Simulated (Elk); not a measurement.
## KCl (Fm-3m): what TB-mBJ changes

```
K Cl
1.0
     0.00000    3.14647    3.14647
     3.14647    0.00000    3.14647
     3.14647    3.14647    0.00000
K Cl
1 1
Direct
  0.00000 0.00000 0.00000
  0.50000 0.50000 0.50000
```

The conventional cell has a = 6.293 Å, b = 6.293 Å, c = 6.293 Å, α = 90.00°, β = 90.00°, γ = 90.00°. K (atom 1) is surrounded by 6 Cl at 3.15 Å. Around Cl (atom 2) lie 6 K at 3.15 Å.

Level of theory, where no other is named: LDA, all-electron APW+lo in Elk 11.2.3 with local patches, scalar-relativistic. k mesh 6×6×6, Fermi-Dirac smearing of 0.027 eV, RKmax 7.5. Cell and positions are as listed in the database, not relaxed.

(1) The LDA gap on a 12×12×12 mesh is 4.752 eV. What does the TB-mBJ potential give (12×12×12 mesh)?

(2) How do the optical peaks compare (independent particles; heights depend on the line widths given, and the highest peak can be another feature in each run)?

(3) How do the band masses compare? Directions are Cartesian, branches that no parabola fits are left out, and branches are counted from each run's own edge, so equal numbers needn't be the same band.

(4) On TB-mBJ bands, with local fields and a 8×8×8 mesh, what does TDDFT give with the long-range kernel (α = 0.1)?

(5) How do the TB-mBJ gap and conduction levels move with ln V (eV, read on the k mesh of the ground-state run, against the valence maximum; volume scaled by ±2 % with shape and fractional positions held)?

Answers

(1) 8.331 eV with c = 1.405; the least direct gap is 8.331 eV.

(2) LDA:

```
Window top                            : 30 eV
Line width                            : 0.1905 eV
Further gaussian width                : 0.3 eV
Highest loss peak energy x            : 24.55 eV
Highest loss peak height x            : 3.117
Highest eps2 peak energy x            : 10.11 eV
Highest eps2 peak height x            : 3.422
Refractive index at 1 eV, x-polarised : 1.641
Refractive index at 2 eV, x-polarised : 1.661
```

TB-mBJ:

```json
{
 "Window top": "30 eV",
 "Line width": "0.1905 eV",
 "Further gaussian width": "0.3 eV",
 "Highest loss peak energy x": "27.35 eV",
 "Highest loss peak height x": "3.378",
 "Highest eps2 peak energy x": "10.89 eV",
 "Highest eps2 peak height x": "2.962",
 "Refractive index at 1 eV, x-polarised": "1.451",
 "Refractive index at 2 eV, x-polarised": "1.458"
}
```

(3) LDA:

- Band gap: 4.752 eV

```tsv
side	k a (r.l.u.)	k b (r.l.u.)	k c (r.l.u.)	direction	number	level from edge (eV)	band mass (mₑ)
valence	0	0	0	100	3	0	-0.652
valence	0	0	0	100	2	0	-4.81
valence	0	0	0	100	1	0	-4.81
conduction	0	0	0	100	1	0	0.427
valence	0	0	0	110	3	0	-0.735
valence	0	0	0	110	2	0	-2.64
valence	0	0	0	110	1	0	-4.81
conduction	0	0	0	110	1	0	0.427
valence	0	0	0	111	3	0	-0.767
valence	0	0	0	111	2	0	-3.11
valence	0	0	0	111	1	0	-3.11
conduction	0	0	0	111	1	0	0.427
```

TB-mBJ:

```
Band gap : 8.331 eV
```

```tsv
side	k a (r.l.u.)	k b (r.l.u.)	k c (r.l.u.)	direction	number	level from edge (eV)	band mass (mₑ)
valence	0	0	0	100	3	0	-1.24
valence	0	0	0	100	2	0	-8.16
valence	0	0	0	100	1	0	-8.16
conduction	0	0	0	100	1	0	0.55
valence	0	0	0	110	3	0	-1.46
valence	0	0	0	110	2	0	-4.06
valence	0	0	0	110	1	0	-8.13
conduction	0	0	0	110	1	0	0.551
valence	0	0	0	111	3	0	-1.56
valence	0	0	0	111	2	0	-4.88
valence	0	0	0	111	1	0	-4.88
conduction	0	0	0	111	1	0	0.55
```

(4) 

```json
{
  "Window top": "30 eV",
  "Line width": "0.1905 eV",
  "Further gaussian width": "0.3 eV",
  "Highest eps2 peak energy x": "10.83 eV",
  "Highest eps2 peak height x": "1.585",
  "Refractive index at 1 eV, x-polarised": "1.33",
  "Refractive index at 2 eV, x-polarised": "1.334"
}
```

(5) 

- Gap slope: -2.429 eV
- TB-mBJ c slope: 0.03192

| name | level slope (eV) |
| --- | --- |
| Gamma | -2.43 |
| L | -1.5 |
| X | 1.6 |

Limits of these numbers: TB-mBJ has no energy functional, levels alone carry meaning; semilocal gaps are low, and what follows the gap (onsets, screening, light masses) shifts with it; this read-out of Elk was held against a second program or published values on a few crystals only; spectra summed at the mesh points alone; without spin-orbit coupling, bands that meet at the valence top are not the light and heavy holes of experiment; TB-mBJ tends to narrow bands, so its masses often come out heavy; local fields cut at few waves; alpha typed freely, not fitted to the dielectric constant.

Cost: 10 timed runs behind this (inputs of 2 atoms) took 4.5 s to 5.6 min of wall time each (median 13 s), on one thread of Arm Neoverse V2. Launch command: `OMP_NUM_THREADS=1 elk`. The hosts were shared, so the times are rough.
